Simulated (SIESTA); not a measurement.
**SiO2 under changes of volume**

One of the cells (8.044 Å³/atom); the others are scaled copies at fixed shape and fractional positions:

```
CELL_PARAMETERS angstrom
4.23317 0.00000 0.00000
0.00000 4.23317 0.00000
0.00000 0.00000 2.69349
ATOMIC_POSITIONS crystal
Si 0.00000 0.00000 0.00000
Si 0.50000 0.50000 0.50000
O 0.80684 0.19316 0.50000
O 0.30684 0.30684 0.00000
O 0.19316 0.80684 0.50000
O 0.69316 0.69316 0.00000
```

The cell comes from a database or a generator and needn't be the stable form of this composition.

```yaml
Program: SIESTA 5.4.2
Functional: LDA
Potentials_or_basis: PseudoDojo 0.4 standard (LDA files)
Basis: DZP (energy shift 0.003 Ry)
Grid_cutoff: 800 Ry
Energy_shift: 0.003 Ry
k_mesh: 4 × 4 × 8
Occupations: fermi-dirac, width 0.05 eV
Spin: no spin polarisation
```

| volume (Å³/atom) | energy over the lowest point (meV/atom) | pressure (GPa) | gap on the mesh (eV) | largest force (eV/Å) |
| --- | --- | --- | --- | --- |
| 7.562 | 3.15 | 6.7 | 6.07 | 0.312 |
| 7.723 | 0.00 | -0.3 | 5.68 | 0.162 |
| 7.884 | 3.63 | -6.7 | 5.31 | 0.017 |
| 8.044 | 13.32 | -12.4 | 4.95 | 0.114 |
| 8.205 | 28.46 | -17.6 | 4.61 | 0.240 |
| 8.366 | ? | ? | ? | ? |
| 8.527 | 72.93 | -26.3 | 3.96 | 0.466 |

**Question.** What does the run at 8.366 Å³/atom give?

**Answer.** Energy over the lowest point 48.51 meV/atom; pressure -22.2 GPa; gap on the mesh 4.28 eV; largest force 0.355 eV/Å.

Worked out: A Birch-Murnaghan fit of order 3 (a polynomial in V^(-2/3)) to the other rows has its minimum at 7.71 Å³/atom with B0 = V·E''(V) = 326 GPa and B' = 4.3 at fixed shape and positions, which overstates the stiffness. It gives 48.51 meV/atom at 8.366 Å³/atom, against the run's 48.51, and -dE/dV = -22.2 GPa, against -22.2. A straight line through the other rows of the gap, of slope -17.6 eV per unit of ln V (its deformation potential), gives 4.28 eV, against the run's 4.28.

Energies are extrapolated to zero smearing.

Caveats: the basis of atomic orbitals isn't converged, which shifts pressures, moduli and gaps.

Timing: 7 timed runs behind this (LDA single point; inputs of 6 atoms) needed 4.5 to 5.7 min of wall time each (median 5 min), on one thread of Intel Xeon at 2.5 GHz (Skylake/Cascade Lake). Launch command of the longest: `siesta SiO2.fdf > SiO2.out 2>&1`. The hosts were shared with other jobs, which can slow a run.
